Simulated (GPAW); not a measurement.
Runs of GPAW 26.7.0 on Rh. Symmetry: Fm-3m, No. 225, cubic system. The conventional cell has a = 3.796 Å, b = 3.796 Å, c = 3.796 Å, α = 90.00°, β = 90.00°, γ = 90.00°. Rh (site symmetry m-3m) is surrounded by 12 Rh at 2.68 Å. 

```tsv
task	level	potentials or basis	spin	cell	k mesh	optimizer	fmax	max steps	convergence	target pressure	gap on the mesh (eV)	pressure (GPa)
relaxation of cell and atoms	PBEsol+D3(BJ)	PAW data sets generated in the run's folder for this functional, pw	off	relaxed	12 × 12 × 12	BFGS	0.05 eV/Å	60	density=1e-05 forces=0.0001	-	none	0.0
relaxation of cell and atoms	RPBE+D4	the program's PAW data sets (release 1.2.1) made for this functional, pw	off	relaxed to 20 GPa	12 × 12 × 12	LBFGS	0.02 eV/Å	100	density=1e-05 forces=0.0001	20 GPa	none	20.0
band structure	r2SCAN	GPAW PAW data sets (gpaw-data 1.2.1), pw	off	as given	12 × 12 × 12	-	-	-	-	-	-	5.6
relaxation of cell and atoms	RPBE+D3(BJ)	the program's PAW data sets (release 1.2.1) made for this functional, pw	off	relaxed to -2 GPa	12 × 12 × 12	FIRE	0.02 eV/Å	40	density=1e-05 forces=0.0001	-2 GPa	none	-2.2
band structure	r2SCAN	GPAW PAW data sets (gpaw-data 1.2.1), pw	SOC, no magnetisation	as given	9 × 9 × 9	-	-	-	-	-	-	(a)
```

Alike in all rows: cutoff (eV) 600; smearing fermi-dirac 0.05 eV.

**Question.** Estimate the missing entries.

**Answer.** (a) 5.9.

Caveats: the real-space grid changes only in steps as the cell moves (some runs); pairwise dispersion overbinds metals, which lowers pressure and volume (some runs); the PAW data sets were made with another functional, which shifts forces and pressure a little (some runs); spin-orbit coupling was added after a scalar SCF, so levels and gaps hold it while energy, forces, pressure and moments don't (some runs); this program's spin-orbit splittings come out too wide for heavy elements (some runs).

A k mesh can miss the band edges, and rows without SOC leave out spin-orbit coupling on Rh.

A gap of «none» marks a metal or a gap under the smearing width.

Runs at the PBE level aren't shown here.

Wall times: PBEsol+D3(BJ) cell relaxation, 22 s; RPBE+D4 cell relaxation, 29 s; r2SCAN band structure (2 runs), 24 to 34 s each; RPBE+D3(BJ) cell relaxation, 65 s. They ran on one thread of Intel Xeon Platinum 8488C (Sapphire Rapids). The times give a sense of scale, and aren't a controlled comparison. The hosts were shared with other jobs.
